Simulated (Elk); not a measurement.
Doping YRh through the nuclear charge of Y

The nuclei carry fractional charges, and the cell as many electrons: an alchemical model of alloying.

The cell is held:

```
cell (Å)
  3.4070 0.0000 0.0000
  0.0000 3.4070 0.0000
  0.0000 0.0000 3.4070
atom  nuclear charge  fractional position
  1  39.00  0.5000 0.5000 0.5000
  2  45.00  0.0000 0.0000 0.0000
```

The cell is entry 2310893 of the Crystallography Open Database, unrelaxed.

All numbers are PBEsol results (scalar-relativistic) from Elk 11.2.3 (with local patches), with a Γ-centred 9×9×9 k mesh, Fermi–Dirac smearing of 0.054 eV, R·Kmax = 7.5, lmax = 8, sphere radii Y 2.64, Rh 2.64 bohr, no spin polarisation. Methods: all-electron APW+lo with Dirac cores.

Elk's basis wasn't converged run by run.

Atom 1 changes charge, and the electrons follow. A fractional atom takes the basis of the next heavier element. The Rh 3d5/2 level counts as depth below the Fermi level (valence top where gapped). N(EF) comes from the interpolated density of states, gaps from the mesh and a band path.

```tsv
charges	gap (eV)	N(EF), interpolated DOS (states/eV/atom)	sphere electrons − Z, atom 1	interstitial electrons	Rh 3d5/2 (eV)
38.95 (Sr–Y)	0.00	0.25	-1.975	2.745	294.14
39.00 (Y)	0.00	0.24	-1.988	2.759	294.22
39.05 (Y–Zr)	0.00	0.24	-2.000	2.774	294.28
39.10 (Y–Zr)	0.00	0.34	-2.012	2.787	294.36
39.20 (Y–Zr)	0.00	?	-2.032	2.813	294.48
host + 0.20 e on a uniform background	0.00	0.46	-1.928	2.836	294.42
```

**Question.** What belongs in the row "39.20 (Y–Zr)", column "N(EF), interpolated DOS (states/eV/atom)"?

**Answer.** 0.47.

**Question.** Test the rigid-band picture on the row 38.95 (Sr–Y).

**Answer.** It removes 0.05 electrons a cell. With a mean N(EF) of 0.49 states/eV a cell, rigid bands would move the Fermi level by -0.10 eV. The Rh 3d5/2 level deepens by -0.08 eV. The two needn't agree, since the added charge also shifts the potential at the watched atom.

Timing: 6 timed runs behind this (inputs of 2 atoms) took 26 to 28 s of wall time each (median 27 s), on one thread of Arm Neoverse N1. Launch command: `OMP_NUM_THREADS=1 elk`. The machines were shared, so the times are rough.
